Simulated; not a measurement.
Geometry optimisation, DFT PBE, scalar-relativistic, plane waves, PAW.

Input file:

```yaml
accuracy: low
crystal:
  lattice:
    - [-10.067, 0.0, 0.0]
    - [0.0, -8.7549, 0.0]
    - [0.0, 0.0, 8.2118]
  atoms:
    - { symbol: Si, position: [0.47705, 0.3328, 0.5623] }
    - { symbol: Si, position: [0.52295, 0.6672, 0.0623] }
    - { symbol: Si, position: [0.52295, 0.3328, 0.9377] }
    - { symbol: Si, position: [0.47705, 0.6672, 0.4377] }
    - { symbol: O, position: [0.5, 0.6685, 0.25] }
    - { symbol: O, position: [0.5, 0.3315, 0.75] }
    - { symbol: O, position: [0.47065, 0.5, 0.5] }
    - { symbol: O, position: [0.52935, 0.5, 0.0] }
    - { symbol: O, position: [0.59305, 0.2478, 0.4771] }
    - { symbol: O, position: [0.40695, 0.7522, 0.9771] }
    - { symbol: O, position: [0.40695, 0.2478, 0.0229] }
    - { symbol: O, position: [0.59305, 0.7522, 0.5229] }
    - { symbol: Si, position: [0.22705, 0.8328, 0.5623] }
    - { symbol: Si, position: [0.27295, 0.1672, 0.0623] }
    - { symbol: Si, position: [0.27295, 0.8328, 0.9377] }
    - { symbol: Si, position: [0.22705, 0.1672, 0.4377] }
    - { symbol: O, position: [0.25, 0.1685, 0.25] }
    - { symbol: O, position: [0.25, 0.8315, 0.75] }
    - { symbol: O, position: [0.22065, 0.0, 0.5] }
    - { symbol: O, position: [0.27935, 0.0, 0.0] }
    - { symbol: O, position: [0.34305, 0.7478, 0.4771] }
    - { symbol: O, position: [0.15695, 0.2522, 0.9771] }
    - { symbol: O, position: [0.15695, 0.7478, 0.0229] }
    - { symbol: O, position: [0.34305, 0.2522, 0.5229] }
    - { symbol: Si, position: [0.97705, 0.3328, 0.5623] }
    - { symbol: Si, position: [0.02295, 0.6672, 0.0623] }
    - { symbol: Si, position: [0.02295, 0.3328, 0.9377] }
    - { symbol: Si, position: [0.97705, 0.6672, 0.4377] }
    - { symbol: O, position: [0.0, 0.6685, 0.25] }
    - { symbol: O, position: [0.0, 0.3315, 0.75] }
    - { symbol: O, position: [0.97065, 0.5, 0.5] }
    - { symbol: O, position: [0.02935, 0.5, 0.0] }
    - { symbol: O, position: [0.09305, 0.2478, 0.4771] }
    - { symbol: O, position: [0.90695, 0.7522, 0.9771] }
    - { symbol: O, position: [0.90695, 0.2478, 0.0229] }
    - { symbol: O, position: [0.09305, 0.7522, 0.5229] }
    - { symbol: Si, position: [0.72705, 0.8328, 0.5623] }
    - { symbol: Si, position: [0.77295, 0.1672, 0.0623] }
    - { symbol: Si, position: [0.77295, 0.8328, 0.9377] }
    - { symbol: Si, position: [0.72705, 0.1672, 0.4377] }
    - { symbol: O, position: [0.75, 0.1685, 0.25] }
    - { symbol: O, position: [0.75, 0.8315, 0.75] }
    - { symbol: O, position: [0.72065, 0.0, 0.5] }
    - { symbol: O, position: [0.77935, 0.0, 0.0] }
    - { symbol: O, position: [0.84305, 0.7478, 0.4771] }
    - { symbol: O, position: [0.65695, 0.2522, 0.9771] }
    - { symbol: O, position: [0.65695, 0.7478, 0.0229] }
    - { symbol: O, position: [0.84305, 0.2522, 0.5229] }
    - { symbol: Cu, position: [0.5136591, 0.9716405, 0.1676058], spin: 1.0 }
magnetization:
  spin_polarized: true
basis:
  ecutwfc: 420.0
kpoints:
  mp_grid: { grid: [1, 1, 1] }
hamiltonian:
  xc: pbe
  pseudopotentials: { kind: paw, paw: { folder: soft_1 } }
scf:
  occupations: { method: fermi_dirac, width: 0.05 }
  lower_state_search: "off"
relax:
  f_tol: 0.08
  max_steps: 25
  adjacent_minimum: "off"
```

Command:

```bash
$ dft run input.yaml --threads 4 --pin off --max-ram 10240MiB --backend cpu --events-out ev --progress --plain --runs-dir out
```

Task: Where does it end, and by what steps?

Result: The run converged. Limits of this set-up: coarse k mesh, a small cell, in which the defect meets its images, a typed lattice constant that wasn't relaxed here, low accuracy level. After 13 steps the energy has fallen by 6.222 eV; Cu49 moved furthest, 0.70 Å.

| step | energy less start (eV) | largest force component (eV/Å) | accepted |
| --- | --- | --- | --- |
| 0 | 0.0000 | 1.036 | yes |
| 1 | -0.7073 | 1.021 | yes |
| 2 | -1.8258 | 0.893 | yes |
| 3 | -3.9233 | 0.679 | yes |
| 4 | -5.0079 | 0.184 | yes |
| 5 | -5.1311 | 0.201 | yes |
| 6 | -5.3369 | 0.190 | yes |
| 7 | -5.5550 | 0.166 | yes |
| 8 | -5.6908 | 0.288 | yes |
| 9 | -5.8295 | 0.169 | yes |
| 10 | -5.9241 | 0.348 | yes |
| 11 | -6.1750 | 0.219 | yes |
| 12 | -6.2126 | 0.099 | yes |
| 13 | -6.2218 | 0.033 | yes |

```xyz
49
Lattice="-10.0670 0.0000 0.0000 0.0000 -8.7549 0.0000 0.0000 0.0000 8.2118" Properties=species:S:1:pos:R:3
Si -4.724 -2.815 4.590
Si -5.418 -5.661 0.540
Si -5.342 -2.813 7.704
Si -4.663 -5.663 3.542
O -5.045 -5.183 2.043
O -5.038 -2.502 6.145
O -4.222 -4.349 4.400
O -5.852 -4.345 -0.318
O -6.081 -2.593 3.708
O -4.143 -6.340 8.027
O -3.981 -2.596 0.367
O -5.937 -6.338 4.274
Si -2.232 -7.220 4.498
Si -2.752 -1.525 0.379
Si -2.960 -7.344 7.587
Si -2.118 -1.398 3.488
O -2.139 -1.397 1.869
O -2.871 -7.293 5.976
O -1.704 0.083 4.009
O -3.326 -0.108 -0.176
O -3.388 -6.680 3.475
O -1.546 -2.012 7.605
O -1.556 -6.929 0.061
O -3.565 -1.791 4.104
Si -9.737 -3.091 4.633
Si -0.354 -5.937 0.490
Si -0.331 -3.094 7.650
Si -9.718 -5.933 3.584
O 0.005 -6.250 2.036
O -0.011 -3.577 6.139
O -9.260 -4.383 3.762
O -0.806 -4.385 0.312
O -0.992 -2.457 3.952
O -9.116 -6.216 7.766
O -9.062 -2.470 0.102
O -0.966 -6.201 4.508
Si -7.119 -7.348 4.705
Si -7.950 -1.408 0.591
Si -7.845 -7.230 7.793
Si -7.317 -1.533 3.696
O -7.946 -1.427 2.211
O -7.204 -7.324 6.317
O -6.748 -0.104 4.230
O -8.370 0.077 0.086
O -8.526 -6.930 4.029
O -6.495 -1.784 8.196
O -6.696 -6.676 0.603
O -8.513 -2.017 4.696
Cu -5.032 -8.606 2.054
```

Whether the end is a true minimum wasn't checked by a vibrational analysis.

Time of the run: 78 s on 4 threads of Arm Neoverse V2 (shared host), peak memory 1.1 GiB.
